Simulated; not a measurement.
# Run record: Fe3Si

Fe3Si is taken as an experimental structure (space group Fm-3m), 4 atoms in the cell. The computed pressure is over 10 GPa in size, so the cell is far from the computed equilibrium volume. Source: COD entry 9015110, which need not be the ambient phase.

Level of theory: DFT, LDA, PAW, plane waves, scalar-relativistic in a development build ahead of 0.2.0.

Input:

```yaml
crystal:
  lattice:
    - [0.0, 2.8275, 2.8275]
    - [2.8275, 0.0, 2.8275]
    - [2.8275, 2.8275, 0.0]
  atoms:
    - { symbol: Fe, position: [0.5, 0.5, 0.5], spin: 4.0 }
    - { symbol: Fe, position: [0.25, 0.25, 0.25], spin: 4.0 }
    - { symbol: Fe, position: [0.75, 0.75, 0.75], spin: 4.0 }
    - { symbol: Si, position: [0.0, 0.0, 0.0] }
magnetization:
  spin_polarized: true
hamiltonian:
  xc: lda
  pseudopotentials: { kind: paw }
basis:
  ecutwfc: 420
kpoints:
  mp_grid: { grid: [8, 8, 8] }
scf:
  occupations: { method: gaussian, width: 0.1 }
  lower_state_search: "off"
output:
  forces: true
  stress: true
```

Program output, abridged:

```
Pseudopotentials: kind: paw
Pseudopotential: Fe, paw, valence charge 16, recommended cutoff 420 eV (normal), Fe.paw
Pseudopotential: Si, paw, valence charge 4, recommended cutoff 420 eV (normal), Si.paw
Functional definition: SPW92
Crystal: 4 atoms, lattice volume = 45.210 Å³
Basis set: ecut = 420 eV, 893 PW (Γ)
Bands: 39, of which v1, the nominal top of the filled ones, is band 26 counted from 1 (25 counted from 0)
Symmetry: 48 space group operations
Space group: Fm-3m (ITA 225), of the structure as read, at distance tolerance 3.6e-5 Å
Magnetic group: BNS 225.116 (UNI 1618), of the structure as read, at distance tolerance 3.6e-5 Å
k-points: 29 of 512
Non-local potential: Fe, projectors of the file, l = 0: 3, l = 1: 2, l = 2: 3, l = 3: 1
Non-local potential: Si, projectors of the file, l = 0: 2, l = 1: 2, l = 2: 2
PAW frozen core: Fe, regenerated for the run's functional, and the local potential with it (the file was generated under x = pbe(κ = 0.804, μ = 0.2195149727645171), c = pbe(β = 0.06672455060314922))
PAW frozen core: Si, regenerated for the run's functional, and the local potential with it (the file was generated under x = pbe(κ = 0.804, μ = 0.2195149727645171), c = pbe(β = 0.06672455060314922))
Initial density: superposition of atomic densities (chi_scale 0.1, normalization cell)
Starting moments: Σ|m| = 12 μB on 3 of 4 sites
Initial wavefunctions: pseudopotential atomic-orbital guess
Functional: x = slater, c = lda
iter 1 solved again at ethr=1.35e-3 eV; its pass at ethr=3.10e-3 eV (dr2=7.02e-1 eV) is discarded
SCF iter   1: F=—  HF=-13868.399362 eV  |F-HF|=—  |Δ(HF+E_count)|=         —  Δρ=1.34e-1 (↑1.34e-1 ↓1.08e-1)  dr2=7.05e-1  dr2_m=5.88e0  M=7.183 μB ∫|m|=7.605 μB  β_m=0.30  ethr=1.35e-3  ⟨swp⟩=1.2  Hψ=11149  notcnv=0
Mixer restart at iter 1: flushing history
preconditioner: auto → Kerker (q_TF=auto, 2.793 Å⁻¹)  [metal: Δε(μ)=0.021 eV  Ē_g=9.668 eV  σ=0.100 eV  W_gap=0.12  n_scr=14 (ndim 8)  ℏωp=29.2 eV  f_vac=0.000  D(μ)=4.27/eV (n_scr^D=58)]
spin=Collinear: Kerker preconditioning applied to the charge; magnetization (m = ρ↑ − ρ↓) channel mixes plain (no charge-response kernel on spin).
spin-set hold released at iteration 1 (the charge has settled, or the pull on large starting moments outlasts its swing): the magnetisation degrees of freedom join the quasi-Newton model from the next iteration; the mixer history was flushed
SCF iter   2: F=—  HF=-13868.922552 eV  |F-HF|=—  |Δ(HF+E_count)|=   5.23e-1  Δρ=1.00e-1 (↑1.00e-1 ↓8.63e-2)  dr2=4.13e-1  dr2_m=3.50e0  M=6.942 μB ∫|m|=7.360 μB  β_m=0.65  ethr=1.35e-3  ⟨swp⟩=2.0  Hψ=2956  notcnv=0
SCF iter   3: F=—  HF=-13869.897141 eV  |F-HF|=—  |Δ(HF+E_count)|=   9.75e-1  Δρ=5.13e-2 (↑5.13e-2 ↓3.21e-2)  dr2=2.11e0  dr2_m=2.18e-1  M=5.662 μB ∫|m|=6.067 μB  β_m=0.51  ethr=7.95e-4  ⟨swp⟩=3.1  Hψ=4399  notcnv=0  defer=1
SCF iter   4: F=—  HF=-13869.815266 eV  |F-HF|=—  |Δ(HF+E_count)|=   8.19e-2  Δρ=4.72e-2 (↑2.10e-2 ↓4.72e-2)  dr2=8.65e-1  dr2_m=3.60e-1  M=5.351 μB ∫|m|=5.834 μB  β_m=0.65  ethr=7.95e-4  ⟨swp⟩=2.7  Hψ=4128  notcnv=0  defer=217
SCF iter   5: F=—  HF=-13869.840130 eV  |F-HF|=—  |Δ(HF+E_count)|=   2.49e-2  Δρ=3.25e-2 (↑4.82e-3 ↓3.25e-2)  dr2=3.53e-1  dr2_m=1.39e-1  M=5.109 μB ∫|m|=5.543 μB  β_m=0.82  ethr=7.95e-4  ⟨swp⟩=2.0  Hψ=2759  notcnv=0  defer=219
SCF iter   6: F=—  HF=-13869.887559 eV  |F-HF|=—  |Δ(HF+E_count)|=   4.74e-2  Δρ=2.00e-2 (↑1.03e-2 ↓2.00e-2)  dr2=3.27e-1  dr2_m=1.61e-2  M=4.708 μB ∫|m|=4.993 μB  β_m=0.71  ethr=6.78e-4  ⟨swp⟩=2.3  Hψ=3419  notcnv=0  defer=220
SCF iter   7: F=—  HF=-13869.845164 eV  |F-HF|=—  |Δ(HF+E_count)|=   4.24e-2  Δρ=4.57e-3 (↑1.24e-3 ↓4.57e-3)  dr2=1.05e-2  dr2_m=1.98e-3  M=4.890 μB ∫|m|=5.184 μB  β_m=0.86  ethr=6.30e-4  ⟨swp⟩=2.1  Hψ=3275  notcnv=0  defer=222
SCF iter   8: F=—  HF=-13869.844150 eV  |F-HF|=—  |Δ(HF+E_count)|=   1.01e-3  Δρ=2.11e-3 (↑4.65e-4 ↓2.11e-3)  dr2=1.90e-3  dr2_m=5.53e-4  M=4.962 μB ∫|m|=5.278 μB  β_m=0.83  ethr=2.02e-5  ⟨swp⟩=1.6  Hψ=2527  notcnv=0  defer=220
SCF iter   9: F=—  HF=-13869.844169 eV  |F-HF|=—  |Δ(HF+E_count)|=   1.87e-5  Δρ=3.01e-4 (↑3.01e-4 ↓2.93e-4)  dr2=3.85e-5  dr2_m=2.26e-5  M=4.947 μB ∫|m|=5.256 μB  β_m=0.89  ethr=3.65e-6  ⟨swp⟩=1.5  Hψ=2193  notcnv=0  defer=220
SCF iter  10: F=—  HF=-13869.844164 eV  |F-HF|=—  |Δ(HF+E_count)|=   4.95e-6  Δρ=4.44e-5 (↑4.44e-5 ↓1.90e-5)  dr2=6.99e-7  dr2_m=2.27e-7  M=4.948 μB ∫|m|=5.259 μB  β_m=0.90  ethr=7.40e-8  ⟨swp⟩=2.0  Hψ=2709  notcnv=0  defer=220
SCF iter  11: F=—  HF=-13869.844164 eV  |F-HF|=—  |Δ(HF+E_count)|=   9.18e-8  Δρ=2.01e-5 (↑1.21e-5 ↓2.01e-5)  dr2=1.74e-7  dr2_m=7.09e-8  M=4.948 μB ∫|m|=5.259 μB  β_m=0.95  ethr=1.34e-9  ⟨swp⟩=2.1  Hψ=3180  notcnv=0  defer=220
SCF iter  12: F=-13869.844164 eV  HF=-13869.844164 eV  |F-HF|=2.93e-8  |Δ(HF+E_count)|=  7.82e-10  Δρ=9.22e-6 (↑1.69e-6 ↓9.22e-6)  dr2=3.23e-8  dr2_m=9.69e-9  M=4.948 μB ∫|m|=5.259 μB  ethr=1.92e-10  ⟨swp⟩=3.2  Hψ=5464  notcnv=0
SCF 1 converged in 12 iterations: F = -13869.844164 eV  dr2 = 3.23e-8
  greatest PAW one-centre occupation: 1.003 electrons in one spin orbital (limit 2), on the Fe atom at site 0 (counted from 0), in its partial waves of l = 1
SCF converged after 12 iterations
Magnetization: 4.9481 μB (28.4741 up, 23.5259 down)
Absolute magnetization: 5.2593 μB (∫|ρ↑−ρ↓|, with the PAW one-centre terms)
Spin contamination: 0.0680 ħ² per cell (⟨S²⟩ above its minimum at these occupations)
Per-site moments (μB) at R_I (Å): [(2.5116, 1.0100), (1.2659, 1.0100), (1.2659, 1.0100), (-0.0511, 1.0100)]
Free energy (F): -13869.844164 eV
Harris-Foulkes:  -13869.844164 eV  (|F-HF|=2.93e-8)
Internal energy: -13869.831442 eV  (E = F + TS)
E sigma→0 (E₀):  -13869.837803 eV
Entropy (-TS):   -0.012722 eV (-3.181 meV/atom)
Fermi energy:    17.239909 eV
--- Per-component energies (eV) ---
  E_band       = -646.317695
  E_kinetic    = 1103.486774
  E_local      = -7127.811894  (includes V_loc(G=0)·N_el)
  E_nonlocal   = 690.481765
  E_hartree    = 3045.724395
  E_xc         = -409.300516
  E_vxc        = -506.064416  (∫ρ·V_xc dr)
  E_paw        = -4402.382869  (= ΣΔE_a)
  E_vpaw       = -897.868589  (= ΣTr[D̂ρ^β])
  E_aug_tail   = 0.002517  (compensation charges beyond the density's cutoff)
  E_ewald      = -6771.320551
  E_core_change = 1.288938  (= ΣΔE_core)
  E_smearing   = -0.012722  (= −TS)
  E_closure    = 0.000000  (closes the sum)
  Σ components = -13869.844164   (vs F -13869.844164, Δ=0.00e0)
--- Forces (eV/Å), atoms counted from 1 ---
  atom   1  Fe     0.00000000    -0.00000000     0.00000000
  atom   2  Fe     0.00000000     0.00000000    -0.00000000
  atom   3  Fe     0.00000000     0.00000000     0.00000000
  atom   4  Si    -0.00000000     0.00000000     0.00000000
  max |Σ_I F_I| component: 3.70e-17 eV/Å
--- Stress (GPa, compression-positive) ---
      -20.943582      -0.000000       0.000000
        0.000000     -20.943582       0.000000
        0.000000       0.000000     -20.943582
  P = ⅓ Tr σ = -20.9436 GPa (-209.436 kbar)
```

Among 16 converged runs of this cell from various starts and settings, this end is the lowest found.

The run took 4.5 s on 2 threads of Arm Neoverse V1, with other jobs on the host, peak memory 0.36 GiB.
